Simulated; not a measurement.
Crystal: YbAl3.

```
Yb Al
1.0
     4.29210    0.00000    0.00000
     0.00000    4.29210    0.00000
     0.00000    0.00000    4.29210
Yb Al
1 3
Cartesian
  0.0000 0.0000 0.0000
  2.1460 0.0000 2.1460
  2.1460 2.1460 0.0000
  0.0000 2.1460 2.1460
```

The cell comes from a database or a generator and needn't be the stable form of this composition.

Base run:

- Program: an electronic-structure code
- Functional: PBEsol
- Potentials or basis: all-electron LAPW, scalar-relativistic
- Cutoff: 193 eV (chosen from the basis error)
- Basis error allowed: 0.002 eV/atom
- k mesh: 6 × 6 × 6
- Occupations: fermi-dirac, width 0.05 eV
- Spin: collinear spin, ferromagnetic start
- Starting moments: [1.0, 0.0, 0.0, 0.0] μB
- Hubbard terms: Yb f U = 8 eV

Its results: band gap on the k mesh none (metal or under the smearing width); pressure -3.2 GPa; net moment 0.00 μB per cell.

**Question.** The run is repeated on the same cell with these changes: hubbard terms from Yb f U = 8 eV to Yb f U = 2 eV. What comes out?

**Answer.** Band gap on the k mesh none (metal or under the smearing width); pressure -4.5 GPa; net moment 0.00 μB per cell.

Caveats: the magnetic state may not be the lowest; an open f shell can end in a state above the lowest; U is the effective U less J, on atomic orbitals that reach past the spheres; spin-orbit coupling is left out, which moves the levels of the heavy elements; the density of states is complete only up to the lowest level of the last band computed.

Timing: of two timed runs behind this (inputs of 4 atoms), the shorter needed 69 s of wall time and the longer 1.7 min, on 4 threads of Intel Xeon Platinum 8375C (Ice Lake). Launch command: `dft run input.yaml --threads 4 --pin off --max-ram 12288MiB --backend cpu --events-out ev --progress --plain --runs-dir out`. The hosts were shared, and the program was a development build.
